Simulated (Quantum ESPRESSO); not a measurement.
Runs of Quantum ESPRESSO 7.5 on TiAu. Symmetry: P-6m2, No. 187, hexagonal system. Conventional cell: a = 2.986 Å, b = 2.986 Å, c = 4.554 Å, α = 90.00°, β = 90.00°, γ = 120.00°. Au (site symmetry -6m2) has 6 Ti at 2.86 Å and 6 Au at 2.99 Å as nearest neighbours. Ti (site symmetry -6m2) has 6 Au at 2.86 Å and 6 Ti at 2.99 Å as nearest neighbours. Measurements of this composition are mostly on another form, of space group No. 51.

```tsv
task	level	potentials or basis	cell	k mesh	cutoff (eV)	SCF threshold	form of the LDA correlation	symmetry	mesh quality	gap on the mesh (eV)	pressure (GPa)	V0 of scaled cells (Å³/atom)	B0 (GPa)
single point	PBEsol	GBRV 1.5 PBEsol	as given	10 × 10 × 6	612	4e-10 Ry	-	-	not flagged	none	-7.5	-	-
band structure	PBEsol	GBRV 1.5 PBEsol	as given	10 × 10 × 6	612	4e-10 Ry	-	-	not flagged	none	-7.5	-	-
equation of state	PBEsol	GBRV 1.5 PBEsol	as given	10 × 10 × 6	612	4e-10 Ry	-	-	not flagged	-	-	16.61	151
single point	PBEsol	GBRV 1.5 PBEsol	atoms moved at random, drawn with an rms of 0.05 Å	10 × 10 × 6	612	4e-10 Ry	-	-	not flagged	none	-7.3	-	-
equation of state	r2SCAN	SG15 PBE 1.2	as given	6 × 6 × 4	952	1e-08 Ry	-	off	coarse	-	-	17.08	(a)
```

Alike in all rows: no spin polarisation; smearing fermi-dirac 0.05 eV.

**Question.** Estimate the missing entries.

**Answer.** (a) 145.

Caveats: some runs use coarse meshes; the cell was scaled at fixed shape and fractional positions, which overstates the stiffness of a crystal with free parameters, most of all of layers and chains (some runs); spin-orbit coupling is left out, which moves the levels of the heavy elements (some runs); the potentials were made for another functional, which shifts forces and pressure (some runs).

A k mesh can miss the band edges, and the runs leave out spin-orbit coupling on Au.

A gap of «none» marks a metal or a gap under the smearing width.

Runs at the PBE level aren't shown here.

Wall times with 2 atoms in the input: PBEsol band structure, 27 s; PBEsol single point (2 runs), 20 to 77 s each; PBEsol equation of state, 2.2 min; r2SCAN equation of state, 12 min. They ran on 2 MPI ranks of Arm Neoverse V2. Launch command of the longest: `OMP_NUM_THREADS=1 mpirun -n 2 pw.x -nk 2 -in pw.in > pw.out`. This isn't a like-for-like benchmark. The hosts were shared with other jobs.
